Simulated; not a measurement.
acetone on a (111) slab of HfO2 (Fm-3m (No. 225)), 9 planes, outer planes O (top) and O (bottom), 1 a cell of 44.6 Å², relaxed and still whole (its atoms last):

```xyz
46
Lattice="7.1741 0.0000 0.0000 -3.5871 6.2130 0.0000 0.0000 0.0000 29.1021" Properties=species:S:1:pos:R:3 pbc="T T T"
O     1.7935    3.1065    8.0000
O     3.5871    0.0000    8.0000
O    -1.7935    3.1065    8.0000
O     0.0000    0.0000    8.0000
Hf    1.7935    1.0355    8.7322
Hf    0.0000    4.1420    8.7322
Hf    5.3806    1.0355    8.7322
Hf    3.5871    4.1420    8.7322
O     3.5871    2.0710    9.4644
O     1.7935    5.1775    9.4644
O     0.0000    2.0710    9.4644
O    -1.7935    5.1775    9.4644
O     3.5871    4.1420   10.9288
O     5.3806    1.0355   10.9288
O     0.0000    4.1420   10.9288
O     1.7935    1.0355   10.9288
Hf    3.5870    2.0701   11.6251
Hf    1.8005    5.1812   11.6049
Hf    0.0211    2.0456   11.6901
Hf   -1.8052    5.2082   11.6904
O    -1.7455    3.1347   12.5237
O    -0.0548   -0.0321   12.3143
O     1.7612    3.1858   12.3708
O     3.6394   -0.0676   12.3695
O    -1.8307    5.4613   13.8892
O     0.2246    1.8968   13.8889
O     1.7988    5.1829   13.9412
O     3.4184    1.9730   13.6871
Hf   -1.7862    3.1106   14.6107
Hf   -0.0920   -0.0528   14.6926
Hf    1.8331    3.1302   14.5068
Hf    3.6266    0.0257   14.5064
O    -0.0757    4.0977   15.2718
O     2.3463    1.3599   15.7867
O     3.6528    3.9978   15.2568
O     5.2886    1.1665   15.2620
C     1.2700    2.1917   17.7878
C     1.6355    0.9449   16.9815
C     2.5464    0.0179   17.7874
O     0.4900    0.2732   16.5691
H     0.6084    2.8469   17.2042
H     2.1726    2.7498   18.0687
H     0.7315    1.9009   18.6979
H     2.7889   -0.8825   17.2057
H     3.4769    0.5323   18.0602
H     2.0350   -0.3056   18.7020
```

These are results of DFT PBE+D3(BJ), scalar-relativistic, plane waves, PAW, not measurements. Cutoff 420 eV; k points 3×3×1 on the computed 46-atom cell (Γ-centred); Gaussian smearing, width 0.05 eV; no spin polarisation. A dipole correction removes the field between periodic images along c.

It binds with 1.54 eV a molecule against the clean slab and the free molecule (no zero-point or thermal terms); its shortest contact is C–O 1.45 Å. Take first-order desorption with no barrier to adsorption, no reaction on the face and an assumed prefactor of 10^13 s⁻¹.

Problem. How long does a molecule stay at 573 K?

Solution. τ = ν⁻¹·exp(E/k_BT) with k_BT = 0.0494 eV: E/k_BT = 31.2, so τ ≈ 4×10^0 s. It leaves within a purge of seconds.

Problem. Where does its peak lie in a desorption experiment heated at 5 K/s?

Solution. The peak obeys E/(k_B·T_p²) = (ν/β)·exp(−E/k_BT_p). Solving gives T_p ≈ 572 K (E/k_BT_p = 31.2). An error of 0.1 eV in E moves it by about 37 K, and larger molecules have larger prefactors, which lowers it.

Problem. Is this physisorption or chemisorption?

Solution. The tightest contact, O–Hf 1.99 Å, is 0.83 times the sum of covalent radii, and deformation and lateral interaction add up to +3.29 eV. This is chemisorption.

The molecule may also break up before it leaves, which wasn't tried.

The reference crystal is the fluorite-type form of HfO2, which isn't its usual structure.

Wall-clock times, where recorded: PBE+D3(BJ) cell relaxation (3 atoms), 2.6 s on 4 threads; PBE+D3(BJ) single point (3 runs, 10 to 46 atoms), 2.7 to 56 s each on 8 threads; PBE+D3(BJ) relaxation (4 runs, 10 to 46 atoms), 53 s to 48 min each on 4 to 8 threads. They ran on Arm Neoverse V2 or Intel Xeon Platinum 8488C (Sapphire Rapids). Launch command of the longest: `dft run input.yaml --threads 8 --pin off --max-ram 20480MiB --backend cpu --events-out ev --progress --plain --runs-dir out`. This isn't a like-for-like benchmark. The hosts were shared, and the program was a development build.
